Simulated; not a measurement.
## Two states of GdCu$_{5}$

```
Cu Gd
1.0
     5.07378    0.00000    0.00000
    -5.07378    8.78806    0.00000
     0.00000    0.00000    4.17245
Cu Gd
10 2
Direct
  0.50000 0.00000 0.50000
  0.50000 0.50000 0.50000
  0.50000 0.25000 0.50000
  0.50000 0.75000 0.50000
  0.00000 0.25000 0.50000
  0.00000 0.75000 0.50000
  0.33330 0.33335 0.00000
  0.33330 0.83335 0.00000
  0.66660 0.16665 0.00000
  0.66660 0.66665 0.00000
  0.00000 0.00000 0.00000
  0.00000 0.50000 0.00000
```

Method: PBE; PAW, plane waves to 420 eV, 4×2×4 (shifted by 0, 0.5, 0.5 steps) mesh, fermi-dirac occupations (width 0.1 eV), atoms fixed.

State A: Gd11 up, Gd12 up (collinear spin). State B: Gd11 up, Gd12 down (collinear spin).

Q: Which state is lower, and how do they differ?

A: They are level within 1 meV an atom.

| state | free energy (meV/atom) | largest moment in a small sphere (μB) | net moment (μB/cell) | gap on mesh (eV) | pressure (GPa) | largest force (eV/Å) |
| --- | --- | --- | --- | --- | --- | --- |
| A | 0.0 | 6.94 | 14.38 | metal | -1.7 | 0.03 |
| B | 0.5 | 6.94 | 0.00 | metal | -1.7 | 0.03 |

Origin: a database entry at a rescaled volume. Caveats: the k mesh is coarse if the cell is a metal; f shells without a U or exact exchange are poorly placed.

Cost: of two timed runs behind this (inputs of 12 atoms), the shorter needed 91 s of wall time and the longer 2.5 min, on 2 threads (processor not recorded). The program was a development build.
